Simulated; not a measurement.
# Defect calculation, host BN

The calculation used an electronic-structure code, DFT PBE, scalar-relativistic, plane waves, PAW. Settings: 420 eV cutoff, 2×2×2 k-mesh, Gaussian smearing of 0.01 eV, collinear spin in charge 0 alone.

Host crystal, relaxed:

```
B N
1.0
     2.51214    0.00000    0.00000
    -1.25607    2.17558    0.00000
     0.00000    0.00000    8.36122
B N
2 2
Cartesian
  0.0000 0.0000 0.0000
  0.0000 1.4504 4.1806
  0.0000 1.4504 0.0000
  1.2561 0.7252 4.1806
```

Supercell of 48 atoms, rows in host cell vectors: 0 0 1; 2 -2 0; 2 4 0. Atoms relax at the host's cell, keeping the symmetry that the supercell leaves at the site. The cell is small, so energies carry finite-size errors of tenths of an eV. The host's Kohn–Sham gap is 4.38 eV. Atoms are taken from and returned to the elements' standard states. Charged cells are corrected for image charges with the computed static dielectric tensor (mean 4.4) and aligned with the host's potential at far atoms (alignment terms reach 0.57 eV; the program doubts the alignment in some charges, where it is up to 0.57 eV). No band-filling term is added, and the Fermi level counts from the host's valence band top.

Starting moments were lost in some runs.

The defect is a foreign atom on a B site at (0.000, 0.000, 0.000) of the host cell.

| charge | E_f at the valence band top (eV) | over the neutral state (eV) | moment (μB) | largest move (Å) | atoms near the site |
| --- | --- | --- | --- | --- | --- |
| +1 | 3.33 | 0.20 | 0.00 | 0.10 | 3 N at 1.55 Å |
| 0 | 3.13 | 0.00 | 0.00 | 0.10 | 3 N at 1.55 Å |
| -1 | 4.21 | 1.08 | 0.00 | 0.10 | 3 N at 1.55 Å |

Among the charges computed the stable one is 0 at the valence band top, changing to -1 at 1.08 eV. In charge +1 the extra carrier would gain by moving to a band edge of the host, so it isn't bound in the gap. In charge +1, 0 the cell has partly filled bands: a level of the defect may be part filled, the carrier may sit in the host's bands, or levels may cross between the k points, so transitions that involve it are doubtful. Other sites of the defect weren't tried.

Task: Which element is it? Judge by the nearest distance in charge 0 and covalent radii.
A. Tl
B. Co
C. In
D. Be
E. Fe

Result: D. The nearest neighbour is N at 1.55 Å, and the summed covalent radii with N are 1.67 Å for Be, 1.97 Å for Co, 2.03 Å for Fe, 2.13 Å for In, 2.16 Å for Tl, so Be fits best. Bonds can miss such sums by a tenth of an ångström or more.

Cost: 4 runs of about 7.5 core-minutes in all, on Arm Neoverse V2 (shared hosts).